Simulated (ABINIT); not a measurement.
# MoPd (R-3m) in ABINIT: single point with PBEsol

Aim: the single point of MoPd with PBEsol.

Program: ABINIT 10.8.3 (patched build). These are calculated values, not measurements. Logs are shortened: lines on timing, memory, paths and dates and some standing lists are left out, and cuts for length are marked. The log counts tension as positive stress, the text compression.

**1. The crystal as given**

Symmetry: R-3m, No. 166, trigonal system. The conventional cell has a = 2.775 Å, b = 2.775 Å, c = 13.934 Å, α = 90.00°, β = 90.00°, γ = 120.00°. Around Pd (site symmetry -3m) lie 6 Pd at 2.78 Å and 6 Mo at 2.82 Å. Mo (site symmetry -3m) is surrounded by 6 Mo at 2.78 Å and 6 Pd at 2.82 Å.

The cell comes from a database or a generator and needn't be the stable form of this composition.

**2. Single point, PBEsol**

run.abi

```
pp_dirpath "./"
pseudos "Pd.upf, Mo.upf"

acell 3*1.0
rprim
     2.6223124086     1.5139927750     8.7773454431
    -2.6223124086     1.5139927750     8.7773454431
     0.0000000000    -3.0279855500     8.7773454431
ntypat 2
znucl 46 42
natom 2
typat 1 2
xred
     0.5000000000     0.5000000000     0.5000000000
     0.0000000000     0.0000000000     0.0000000000

ecut 37.0

kptopt 1
ngkpt 8 8 8
nshiftk 1
shiftk 0.0 0.0 0.0

ixc -116133

nband 20
occopt 3
tsmear 0.05 eV

nstep 100
tolvrs 1.0e-10

iomode 3
prtwf 0
prtden 0
prteig 0
prtebands 0
```

Potentials or basis: PseudoDojo NC SR PBEsol v0.4.1 standard.

Launch:

```
> mpirun --bind-to none -np 4 abinit run.abi > log 2>&1
```

run.abo:

```text
.Version 10.8.3 of ABINIT
 Symmetries : space group R-3 m (#166); Bravais hR (rhombohedral)
================================================================================
 Values of the parameters that define the memory need of the present run
     intxc =       0    ionmov =       0      iscf =       7    lmnmax =       6
     lnmax =       6     mgfft =      54  mpssoang =       3    mqgrid =    3001
     natom =       2  nloc_mem =       1    nspden =       1   nspinor =       1
    nsppol =       1      nsym =      12    n1xccc =    2501    ntypat =       2
    occopt =       3   xclevel =       2
       mpw =        2266          nfft =      157464          nkpt =          65
================================================================================
================================================================================

--------------------------------------------------------------------------------
------------- Echo of variables that govern the present computation ------------
--------------------------------------------------------------------------------
 -outvars: echo values of preprocessed input variables --------
            acell      1.0000000000E+00  1.0000000000E+00  1.0000000000E+00 Bohr
              amu      1.06420000E+02  9.59400000E+01
             ecut      3.70000000E+01 Hartree
                       outvar_i_n : Printing only first  50 k-points.
              ixc     -116133
                       outvar_i_n : Printing only first  50 k-points.
         kptrlatt        8    0    0      0    8    0      0    0    8
          kptrlen      4.19569985E+01
            natom           2
            nband          20
            ngfft          54      54      54
             nkpt          65
            nstep         100
             nsym          12
           ntypat           2
                       prtocc : prtvol=0, do not print more k-points.
           occopt           3
           prtden           0
        prtebands           0
           prteig           0
            prtwf           0
            rprim      2.6223124086E+00  1.5139927750E+00  8.7773454431E+00
                      -2.6223124086E+00  1.5139927750E+00  8.7773454431E+00
                       0.0000000000E+00 -3.0279855500E+00  8.7773454431E+00
          spgroup         166
           tolvrs      1.00000000E-10
           tsmear      1.83746611E-03 Hartree
            typat      1  2
                       outvars : Printing only first  50 k-points.
           xangst      0.0000000000E+00  0.0000000000E+00  6.9671567663E+00
                       0.0000000000E+00  0.0000000000E+00  0.0000000000E+00
            xcart      0.0000000000E+00  0.0000000000E+00  1.3166018165E+01
                       0.0000000000E+00  0.0000000000E+00  0.0000000000E+00
             xred      5.0000000000E-01  5.0000000000E-01  5.0000000000E-01
                       0.0000000000E+00  0.0000000000E+00  0.0000000000E+00
            znucl       46.00000   42.00000

================================================================================
[... 100 lines left out ...]
================================================================================

 ----iterations are completed or convergence reached----

 Mean square residual over all n,k,spin=   40.646E-09; max=  50.455E-06
 reduced coordinates (array xred) for    2 atoms
       0.500000000000      0.500000000000      0.500000000000
       0.000000000000      0.000000000000      0.000000000000
 rms dE/dt=  0.0000E+00; max dE/dt=  0.0000E+00; dE/dt below (all hartree)
    1       0.000000000000      0.000000000000      0.000000000000
    2       0.000000000000      0.000000000000      0.000000000000

 cartesian coordinates (angstrom) at end:
    1      0.00000000000000     0.00000000000000     6.96715676634112
    2      0.00000000000000     0.00000000000000     0.00000000000000

 cartesian forces (hartree/bohr) at end:
    1     -0.00000000000000    -0.00000000000000    -0.00000000000000
    2     -0.00000000000000    -0.00000000000000    -0.00000000000000
 frms,max,avg= 0.0000000E+00 0.0000000E+00   0.000E+00  0.000E+00  0.000E+00 h/b

 cartesian forces (eV/Angstrom) at end:
    1     -0.00000000000000    -0.00000000000000    -0.00000000000000
    2     -0.00000000000000    -0.00000000000000    -0.00000000000000
 frms,max,avg= 0.0000000E+00 0.0000000E+00   0.000E+00  0.000E+00  0.000E+00 e/A
 length scales=  1.000000000000  1.000000000000  1.000000000000 bohr
              =  0.529177210544  0.529177210544  0.529177210544 angstroms
 Fermi (or HOMO) energy (hartree) =   0.54025   Average Vxc (hartree)=  -0.50435
 Eigenvalues (hartree) for nkpt=  65  k points:
 kpt#   1, nband= 20, wtk=  0.00195, kpt=  0.0000  0.0000  0.0000 (reduced coord)
  -2.57453   -1.70019   -1.32103   -1.30749   -1.30749   -0.75177   -0.72184   -0.72184
   0.26736    0.33751    0.42096    0.42096    0.44658    0.45421    0.45421    0.53834
   0.53834    0.55842    0.63410    0.63410
      occupation numbers for kpt#   1
   2.00000    2.00000    2.00000    2.00000    2.00000    2.00000    2.00000    2.00000
   2.00000    2.00000    2.00000    2.00000    2.00000    2.00000    2.00000    1.47586
   1.47586    0.00010    0.00000    0.00000
 prteigrs : prtvol=0 or 1, do not print more k-points.

--- !EnergyTerms
iteration_state     : {dtset: 1, }
comment             : Components of total free energy in Hartree
kinetic             :  6.75212355993356E+01
hartree             :  3.70965420938683E+01
xc                  : -3.06932912439103E+01
Ewald energy        : -1.57831956349355E+02
psp_core            :  6.44675841481879E+00
local_psp           : -1.37373484663226E+02
non_local_psp       :  9.70434759649200E+00
internal            : -2.05129848551977E+02
'-kT*entropy'       : -9.23448974342360E-04
total_energy        : -2.05130772000952E+02
total_energy_eV     : -5.58189266785416E+03
band_energy         : -1.40282254497113E+01
...

 Cartesian components of stress tensor (hartree/bohr^3)
  sigma(1 1)=  3.69127567E-04  sigma(3 2)=  0.00000000E+00
  sigma(2 2)=  3.69127568E-04  sigma(3 1)=  0.00000000E+00
  sigma(3 3)=  3.03666864E-04  sigma(2 1)=  0.00000000E+00

-Cartesian components of stress tensor (GPa)         [Pressure= -1.0218E+01 GPa]
- sigma(1 1)=  1.08601080E+01  sigma(3 2)=  0.00000000E+00
- sigma(2 2)=  1.08601080E+01  sigma(3 1)=  0.00000000E+00
- sigma(3 3)=  8.93418759E+00  sigma(2 1)=  0.00000000E+00

== END DATASET(S) ==============================================================
================================================================================

 -outvars: echo values of variables after computation  --------
            acell      1.0000000000E+00  1.0000000000E+00  1.0000000000E+00 Bohr
           etotal     -2.0513077200E+02
            fcart     -0.0000000000E+00 -0.0000000000E+00 -0.0000000000E+00
                      -0.0000000000E+00 -0.0000000000E+00 -0.0000000000E+00
            rprim      2.6223124086E+00  1.5139927750E+00  8.7773454431E+00
                      -2.6223124086E+00  1.5139927750E+00  8.7773454431E+00
                       0.0000000000E+00 -3.0279855500E+00  8.7773454431E+00
           strten      3.6912756747E-04  3.6912756765E-04  3.0366686411E-04
                       0.0000000000E+00  0.0000000000E+00  0.0000000000E+00
           xangst      0.0000000000E+00  0.0000000000E+00  6.9671567663E+00
                       0.0000000000E+00  0.0000000000E+00  0.0000000000E+00
             xred      5.0000000000E-01  5.0000000000E-01  5.0000000000E-01
                       0.0000000000E+00  0.0000000000E+00  0.0000000000E+00
 Calculation completed.
```

Wall time 38 s (4 MPI ranks of AMD EPYC 9R45 (Zen 5), shared host); peak memory 0.44 GiB.

Results:

```
Free energy                                           : -5581.8927 eV
Pressure                                              : -10.2 GPa
Band gap on the k mesh                                : none (metal or under the smearing width)
Valence electrons inside the program's atomic spheres : Pd 15.21; Mo 10.47
```

Stress tensor (GPa, compression positive):
```
-10.86   0.00   0.00
  0.00 -10.86   0.00
  0.00   0.00  -8.93
```

Levels at points of the mesh, in eV from the Fermi level:
```
           k point  band 13  band 14  band 15  band 16  band 17  band 18  band 19  band 20
(0.00, 0.00, 0.00)    -2.55    -2.34    -2.34    -0.05    -0.05     0.49     2.55     2.55
(0.50, 0.00, 0.00)    -3.01    -2.38    -1.08    -0.60     0.96     3.59     4.29     5.79
(0.50, 0.50, 0.00)    -2.59    -0.60     0.38     0.78     2.12     2.54     3.28     4.31
(0.50, 0.50, 0.50)    -3.13    -1.96    -1.89    -1.89    -0.53    -0.53     2.05     2.05
```
